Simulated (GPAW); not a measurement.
# TbSb (Fm-3m) in GPAW: convergence with convergence criteria

Aim: find how far convergence criteria must go before the results for TbSb settle, at PBE. This setting moves, with any that are tied to it; all else stays.

Everything below comes from runs of GPAW 26.7.0. Logs are shortened: lines on timing, memory, paths and dates and some standing lists are left out, and cuts for length are marked. The log counts tension as positive stress, the text compression.

### Step 1. Starting point

The structure is cubic, space group Fm-3m (No. 225). Conventional cell: a = 6.170 Å, b = 6.170 Å, c = 6.170 Å, α = 90.00°, β = 90.00°, γ = 90.00°. Tb (site symmetry m-3m) is surrounded by 6 Sb at 3.08 Å. Sb (site symmetry m-3m) is surrounded by 6 Tb at 3.08 Å.

### Step 2. With convergence criteria density=0.001 energy=0.01 eigenstates=0.0001

Contents of run.py:

```python
from ase.dft.bandgap import bandgap
from ase.io import read, write
from ase.units import GPa
from gpaw import GPAW, PW

atoms = read('TbSb.xyz')
atoms.set_initial_magnetic_moments([6.0, 0.0])

calc = GPAW(mode=PW(800),
            xc='PBE',
            kpts={'size': (5, 5, 5), 'gamma': True},
            occupations={'name': 'fermi-dirac', 'width': 0.05},
            nbands=32,
            convergence={'density': 0.001, 'energy': 0.01, 'eigenstates': 0.0001},
            maxiter=100,
            txt='gpaw.txt')
atoms.calc = calc
energy = atoms.get_potential_energy()
forces = atoms.get_forces()
stress = atoms.get_stress()
calc.write('gs.gpw')
write('result.traj', atoms)
print(f'Energy: {energy:.6f} eV')
print('Forces (eV/A):')
print(forces.round(4))
print('Stress (GPa):', (stress / GPa).round(3))
print('Moments:', calc.get_magnetic_moments().round(3))
print('Fermi level:', round(calc.get_fermi_level(), 4), 'eV')
print(f'Gap: {bandgap(calc)[0]:.4f} eV, direct: {bandgap(calc, direct=True)[0]:.4f} eV')
```

Contents of TbSb.xyz:

```xyz
2
Lattice="0.0000000000 3.0850000000 3.0850000000 3.0850000000 0.0000000000 3.0850000000 3.0850000000 3.0850000000 0.0000000000" Properties=species:S:1:pos:R:3 pbc="T T T"
Tb     3.0850000000      3.0850000000      3.0850000000
Sb     0.0000000000      0.0000000000      0.0000000000
```

Potentials or basis: GPAW PAW data sets (gpaw-data 1.2.1), pw.

Launch:

```console
$ OMP_NUM_THREADS=1 python run.py
```

gpaw.txt:

```text
__  _  _
 | _ |_)|_||  |
 |__||  | ||/\| - 26.7.0

Input parameters:
  mode=PW(ecut=800.0),
  convergence={'density': 0.001, 'energy': 0.01, 'eigenstates': 0.0001},
  kpts=MonkhorstPack(size=(5, 5, 5), gamma=True),
  maxiter=100,
  nbands=32,
  occupations=Occupations(name='fermi-dirac', width=0.05),
  xc=XC(name='PBE')

Diagonalizing LCAO Hamiltonian
Converting LCAO to pw mode

                Tb

       Sb

Atoms  # Å, Bohr magnetons
|   | symbol |        x |        y |        z |    initial magnetic moments |
|---|--------|----------|----------|----------|-----------------------------|
| 0 |     Tb | 3.085000 | 3.085000 | 3.085000 | ( 0.0000,  0.0000,  6.0000) |
| 1 |     Sb | 0.000000 | 0.000000 | 0.000000 | ( 0.0000,  0.0000,  0.0000) |

Unit cell  # Å
| periodic |        x |        y |        z |  lengths |    angles |
|----------|----------|----------|----------|----------|-----------|
|      yes | 0.000000 | 3.085000 | 3.085000 | 4.362849 | 60.000000 |
|      yes | 3.085000 | 0.000000 | 3.085000 | 4.362849 | 60.000000 |
|      yes | 3.085000 | 3.085000 | 0.000000 | 4.362849 | 60.000000 |

Number of symmetries: 48
Symmetry operations  # r_c * U_cc + t_c -> r_c
|    | kind |            matrix            |
|----|------|------------------------------|
|  0 |  σ   |  1, 0, 0,  1, 0,-1,  1,-1, 0 |
|  1 |  C2  |  1, 0, 0,  1,-1, 0,  1, 0,-1 |
|  2 |  E   |  1, 0, 0,  0, 1, 0,  0, 0, 1 |
|  3 |  σ   |  1, 0, 0,  0, 0, 1,  0, 1, 0 |
|  4 |  C4  |  1, 0,-1,  1, 0, 0,  1,-1, 0 |
|  5 |  S6  |  1, 0,-1,  1,-1, 0,  1, 0, 0 |
|  6 |  σ   |  1, 0,-1,  0, 1,-1,  0, 0,-1 |
|  7 |  C3  |  1, 0,-1,  0, 0,-1,  0, 1,-1 |
|  8 |  S6  |  1,-1, 0,  1, 0, 0,  1, 0,-1 |
|  9 |  C4  |  1,-1, 0,  1, 0,-1,  1, 0, 0 |
| 10 |  C3  |  1,-1, 0,  0,-1, 1,  0,-1, 0 |
| 11 |  σ   |  1,-1, 0,  0,-1, 0,  0,-1, 1 |
| 12 |  σ   |  0, 1, 0,  1, 0, 0,  0, 0, 1 |
| 13 |  C4  |  0, 1, 0,  0, 1,-1, -1, 1, 0 |
| 14 |  C3  |  0, 1, 0,  0, 0, 1,  1, 0, 0 |
| 15 |  S6  |  0, 1, 0, -1, 1, 0,  0, 1,-1 |
| 16 |  C2  |  0, 1,-1,  1, 0,-1,  0, 0,-1 |
| 17 |  σ   |  0, 1,-1,  0, 1, 0, -1, 1, 0 |
| 18 |  S4  |  0, 1,-1,  0, 0,-1,  1, 0,-1 |
| 19 |  C4  |  0, 1,-1, -1, 1, 0,  0, 1, 0 |
| 20 |  C3  |  0, 0, 1,  1, 0, 0,  0, 1, 0 |
| 21 |  σ   |  0, 0, 1,  0, 1, 0,  1, 0, 0 |
| 22 |  S6  |  0, 0, 1,  0,-1, 1, -1, 0, 1 |
| 23 |  C4  |  0, 0, 1, -1, 0, 1,  0,-1, 1 |
| 24 |  S4  |  0, 0,-1,  1, 0,-1,  0, 1,-1 |
| 25 |  C3  |  0, 0,-1,  0, 1,-1,  1, 0,-1 |
| 26 |  C2  |  0, 0,-1,  0,-1, 0, -1, 0, 0 |
| 27 |  S6  |  0, 0,-1, -1, 0, 0,  0,-1, 0 |
| 28 |  S4  |  0,-1, 1,  1,-1, 0,  0,-1, 0 |
| 29 |  C4  |  0,-1, 1,  0, 0, 1, -1, 0, 1 |
| 30 |  C2  |  0,-1, 1,  0,-1, 0,  1,-1, 0 |
| 31 |  σ   |  0,-1, 1, -1, 0, 1,  0, 0, 1 |
| 32 |  C3  |  0,-1, 0,  1,-1, 0,  0,-1, 1 |
| 33 |  S6  |  0,-1, 0,  0, 0,-1, -1, 0, 0 |
| 34 |  S4  |  0,-1, 0,  0,-1, 1,  1,-1, 0 |
| 35 |  C2  |  0,-1, 0, -1, 0, 0,  0, 0,-1 |
| 36 |  C2  | -1, 1, 0,  0, 1, 0,  0, 1,-1 |
| 37 |  S6  | -1, 1, 0,  0, 1,-1,  0, 1, 0 |
| 38 |  S4  | -1, 1, 0, -1, 0, 1, -1, 0, 0 |
| 39 |  C3  | -1, 1, 0, -1, 0, 0, -1, 0, 1 |
| 40 |  S6  | -1, 0, 1,  0, 0, 1,  0,-1, 1 |
| 41 |  C2  | -1, 0, 1,  0,-1, 1,  0, 0, 1 |
| 42 |  C3  | -1, 0, 1, -1, 1, 0, -1, 0, 0 |
| 43 |  S4  | -1, 0, 1, -1, 0, 0, -1, 1, 0 |
| 44 |  C2  | -1, 0, 0,  0, 0,-1,  0,-1, 0 |
| 45 |  i   | -1, 0, 0,  0,-1, 0,  0, 0,-1 |
| 46 |  σ   | -1, 0, 0, -1, 1, 0, -1, 0, 1 |
| 47 |  C2  | -1, 0, 0, -1, 0, 1, -1, 1, 0 |

BZ-sampling:
  Number of BZ points: 125
  Number of IBZ points: 10

  Monkhorst-Pack size: [5, 5, 5]
  Monkhorst-Pack shift: [0, 0, 0]

K-points  # in reciprocal-cell coordinates
|   |                                coordinates |     weight |
|---|--------------------------------------------|------------|
| 0 | (  0.00000000,   0.00000000,   0.00000000) | 0.00800000 |
| 1 | (  0.20000000,   0.20000000,   0.00000000) | 0.04800000 |
| 2 | (  0.20000000,   0.20000000,   0.20000000) | 0.06400000 |
| 3 | (  0.40000000,   0.20000000,  -0.20000000) | 0.19200000 |
| 4 | (  0.40000000,   0.20000000,   0.20000000) | 0.09600000 |
| 5 | (  0.40000000,   0.40000000,  -0.40000000) | 0.19200000 |
| 6 | (  0.40000000,   0.40000000,  -0.20000000) | 0.09600000 |
| 7 | (  0.40000000,   0.40000000,   0.00000000) | 0.04800000 |
| 8 | (  0.40000000,   0.40000000,   0.20000000) | 0.19200000 |
| 9 | (  0.40000000,   0.40000000,   0.40000000) | 0.06400000 |

Plane wave coefficients: 3030
Cutoff: 800.0 eV

Spin-components: 2 (collinear spins)
Bands:           32
Projectors:      14
Spin-degeneracy: 1
Datatype:        complex128

Parallelization:
  kpt:    1
  domain: 1
  band:   1

Density:
  Valence electrons: 34.0
  Components: 2
  Grid points: [30 30 30]
  Charge: 0.0  # |e|

Potential:
  Grid points: [30 30 30]

species:
  Tb:
    name:    Terbium
    Z:       65.0
    valence: 19
    core:    46
    charge:  0.0  # [|e|]
    compensation charges:
      type: gauss
      rc: 0.35  # [Å]
      lmax: 2
    cutoffs:
      filter: 1.17  # [Å]
      core: 1.82  # [Å]
    projectors
    | kind |    occ | energy [eV] | rcut [Å] |
    |------|--------|-------------|----------|
    |   5s |  2.000 |     -47.485 |    1.164 |
    |   6s |  2.000 |      -3.705 |    1.164 |
    |   5p |  6.000 |     -24.831 |    1.164 |
    |   6p |  0.000 |      -1.172 |    1.164 |
    |   5d |  0.000 |      -1.301 |    1.164 |
    |   4f |  9.000 |      -3.024 |    1.164 |
    |    d |        |      25.911 |    1.164 |
    |    f |        |      24.187 |    1.164 |

    Using partial waves for Tb as LCAO basis

  Sb:
    name:    Antimony
    Z:       51.0
    valence: 15
    core:    36
    charge:  0.0  # [|e|]
    compensation charges:
      type: gauss
      rc: 0.36  # [Å]
      lmax: 2
    cutoffs:
      filter: 2.23  # [Å]
      core: 2.23  # [Å]
    projectors
    | kind |    occ | energy [eV] | rcut [Å] |
    |------|--------|-------------|----------|
    |   5s |  2.000 |     -12.815 |    1.154 |
    |   5p |  3.000 |      -4.830 |    1.233 |
    |   4d | 10.000 |     -33.514 |    1.196 |
    |    s |        |      14.396 |    1.154 |
    |    p |        |      22.381 |    1.233 |
    |    d |        |      -6.303 |    1.196 |

    Using partial waves for Sb as LCAO basis

Reference energy: -494896.804865  # eV

eigensolver:
  PPCG
  Converge bands: occupied
  niter=2

density mixing:
  MSR1-Mixer
  Pratt-step length: 0.05
  Maximum mixing coefficient: 0.75
  Old densities: 10
  SVD Regularization: 0.005
  Good broyden scale: 1.0
  Trust region scale: 1.0
  Backstep threshold: 4.0
  History deletion threshold: 6.0
  Fourier metric: weight=20.0, sigma=0.015

occupation numbers:
  Fermi-Dirac:
    width: 0.0500  # eV

poisson solver:
  ecut: 6400.0  # eV

xc functional:
  name: PBE with 2 nearest neighbor stencil

convergence criteria:
- Maximum integral of absolute [dens]ity change: 0.001 electrons / valence electron
- Maximum [total energy] change in last 3 cyles: 0.01 eV / valence electron
- Maximum integral of absolute [eigenst]ate change: 0.0001 eV^2 / valence electron
maximum number of iterations: 100

SCF iterations
|iter     | |      energy | eigst |  dens |  magmom |
|---------|-|-------------|-------|-------|---------|
|iter:   1| |  -21.048771 | +0.16 |       |  +5.8318|
|iter:   2| |  -14.932203 | -0.77 | -0.41 |  +5.6104|
|iter:   3| |  -14.252118 | -2.13 | -0.93 |  +5.6563|
|iter:   4| |  -14.062526 | -2.72 | -1.08 |  +5.6836|
|iter:   5| |  -14.129425c| -3.59 | -1.17 |  +5.6816|
|iter:   6| |  -14.046684c| -2.62 | -1.14 |  +5.7566|
|iter:   7| |  -14.026276c| -2.48 | -1.35 |  +5.8454|
|iter:   8| |  -14.060232c| -2.87 | -1.84 |  +5.9482|
|iter:   9| |  -14.045841c| -3.40 | -1.81 |  +5.9502|
|iter:  10| |  -14.045463c| -5.02c| -2.30 |  +5.9707|
|iter:  11| |  -14.043513c| -4.66c| -2.41 |  +5.9932|
|iter:  12| |  -14.043178c| -4.66c| -2.89 |  +6.0042|
|iter:  13| |  -14.043311c| -5.27c| -3.54c|  +6.0084|

Converged in 13 steps
Energy contributions relative to reference atoms: (reference = -494896.804865)

Energy contributions:
  Kinetic:         -57.648147
  Coulomb:          50.165042
  Zero:              1.786811
  External:          0.000000
  Xc:               -8.283090
  Entropy:          -0.127854
  Spinorbit:         0.000000
  ----------------------------
  Free energy:     -14.107238
  Extrapolated:    -14.043311

dipole moment: (-22.312451, -22.312451, -22.312451)  # |e|*Ang

Total magnetic moment: (0.000000, 0.000000, 6.008418)

Local magnetic moments
|        x |        y |        z |
|----------|----------|----------|
| 0.000000 | 0.000000 | 5.795920 |  # Tb   0
| 0.000000 | 0.000000 | 0.007100 |  # Sb   1

Fermi level: 7.743
Eigenvalues  # (at kpt = [0.000, 0.000, 0.000])
| band index |      eig [eV] | occ [0-1] |      eig [eV] | occ [0-1] |
|------------|---------------|-----------|---------------|-----------|
|          0 |       -38.388 |     1.000 |       -35.776 |     1.000 |
|        ... |               |           |               |           |
|          7 |       -14.866 |     1.000 |       -12.990 |     1.000 |
|          8 |       -14.866 |     1.000 |       -12.990 |     1.000 |
|          9 |        -2.000 |     1.000 |        -1.898 |     1.000 |
|         10 |         3.360 |     1.000 |         7.383 |     0.999 |
|         11 |         3.360 |     1.000 |         7.383 |     0.999 |
|         12 |         3.360 |     1.000 |         7.383 |     0.999 |
[... 8 lines left out ...]
|         21 |         9.073 |     0.000 |         9.560 |     0.000 |
|         22 |         9.073 |     0.000 |         9.560 |     0.000 |
|        ... |               |           |               |           |
|         31 |        20.603 |     0.000 |        21.263 |     0.000 |

No gap
No difference between direct/indirect transitions

Forces  # eV/Ang
|       x |        y |       z |
|---------|----------|---------|
| 0.00000 |  0.00000 | 0.00000 |  # Tb   0
| 0.00000 | -0.00000 | 0.00000 |  # Sb   1

Stress tensor  # eV/Ang^3
|         x |         y |         z |
|-----------|-----------|-----------|
| -0.014954 |  0.000000 |  0.000000 |
|  0.000000 | -0.014954 |  0.000000 |
|  0.000000 |  0.000000 | -0.014954 |

# Writing to gs.gpw (mode='')
```

Wall time 66 s (1 thread of Arm Neoverse V1, shared host); peak memory 0.26 GiB.

What came out:

* Free energy: -14.1072 eV
* Pressure: 2.4 GPa
* Band gap on the k mesh: none (metal or under the smearing width)
* Net moment: 6.01 μB per cell
* Site moments: Tb +5.80; Sb +0.01 μB

### Step 3. With convergence criteria default

Edit run.py of step 2 so:

```diff
@@ -13,3 +13,2 @@
             nbands=32,
-            convergence={'density': 0.001, 'energy': 0.01, 'eigenstates': 0.0001},
             maxiter=100,
```

TbSb.xyz is that of step 2.

Potentials or basis: GPAW PAW data sets (gpaw-data 1.2.1), pw.

Launch:

```console
$ OMP_NUM_THREADS=1 python run.py
```

Wall time 80 s (1 thread of Arm Neoverse V1, shared host); peak memory 0.25 GiB.

It converged, with:

| Quantity | Value |
| --- | --- |
| Free energy | -14.1072 eV |
| Pressure | 2.4 GPa |
| Band gap on the k mesh | none (metal or under the smearing width) |
| Net moment | 6.01 μB per cell |
| Site moments | Tb +5.80; Sb +0.01 μB |

### Step 4. With convergence criteria density=1e-05 energy=1e-05

Edit run.py of step 3 so:

```diff
@@ -13,2 +13,3 @@
             nbands=32,
+            convergence={'density': 1e-05, 'energy': 1e-05},
             maxiter=100,
```

TbSb.xyz is that of step 3.

Launch:

```console
$ OMP_NUM_THREADS=1 python run.py
```

Wall time 89 s (1 thread of Arm Neoverse V1, shared host); peak memory 0.26 GiB.

Results (log left out):

```
Free energy            : -14.1073 eV
Pressure               : 2.3 GPa
Band gap on the k mesh : none (metal or under the smearing width)
Net moment             : 6.01 μB per cell
Site moments           : Tb +5.80; Sb +0.01 μB
```

### Step 5. With convergence criteria density=1e-05 forces=0.0001

Edit run.py of step 4 so:

```diff
@@ -13,3 +13,3 @@
             nbands=32,
-            convergence={'density': 1e-05, 'energy': 1e-05},
+            convergence={'density': 1e-05, 'forces': 0.0001},
             maxiter=100,
```

TbSb.xyz is that of step 4.

Launch:

```console
$ OMP_NUM_THREADS=1 python run.py
```

Wall time 92 s (1 thread of Arm Neoverse V1, shared host); peak memory 0.25 GiB.

The run converged. Its results:

| Quantity | Value |
| --- | --- |
| Free energy | -14.1073 eV |
| Pressure | 2.3 GPa |
| Band gap on the k mesh | none (metal or under the smearing width) |
| Net moment | 6.01 μB per cell |
| Site moments | Tb +5.80; Sb +0.01 μB |

### Step 6. With convergence criteria density=1e-06 energy=1e-06 eigenstates=1e-10

Edit run.py of step 5 so:

```diff
@@ -13,3 +13,3 @@
             nbands=32,
-            convergence={'density': 1e-05, 'forces': 0.0001},
+            convergence={'density': 1e-06, 'energy': 1e-06, 'eigenstates': 1e-10},
             maxiter=100,
```

TbSb.xyz is that of step 5.

Potentials or basis: GPAW PAW data sets (gpaw-data 1.2.1), pw.

Launch:

```console
$ OMP_NUM_THREADS=1 python run.py
```

Run time: 99 s. Hardware: 1 thread of Arm Neoverse V1, shared host; peak memory 0.25 GiB.

The run converged. Its results:

```yaml
Free_energy: -14.1073 eV
Pressure: 2.3 GPa
Band_gap_on_the_k_mesh: none (metal or under the smearing width)
Net_moment: 6.01 μB per cell
Site_moments: Tb +5.80; Sb +0.01 μB
```

### Step 7. Summary

```csv
convergence criteria,"energy less the tightest run, at zero smearing (meV/atom)",pressure (GPa),SCF cycles,CPU time (s),peak memory (GiB)
density=0.001 energy=0.01 eigenstates=0.0001,0.03,2.40,13,66,0.26
default,0.01,2.35,15,80,0.25
density=1e-05 energy=1e-05,0.00,2.35,18,89,0.26
density=1e-05 forces=0.0001,0.00,2.35,19,92,0.25
density=1e-06 energy=1e-06 eigenstates=1e-10,0.00,2.35,20,99,0.25
```

Against the tightest run, the energy stays within 1 meV/atom from density=0.001 energy=0.01 eigenstates=0.0001 on; the pressure stays within 0.1 GPa from density=0.001 energy=0.01 eigenstates=0.0001 on. The tightest run that finished is the yardstick and may itself not be fully converged.

Caveats: one-centre terms of the f shell are cut off; the magnetic or orbital state may not be the lowest; spin-orbit coupling is left out, which moves the levels of the heavy elements; without U or exact exchange the f levels are misplaced, which can close gaps and shift moments and volumes.
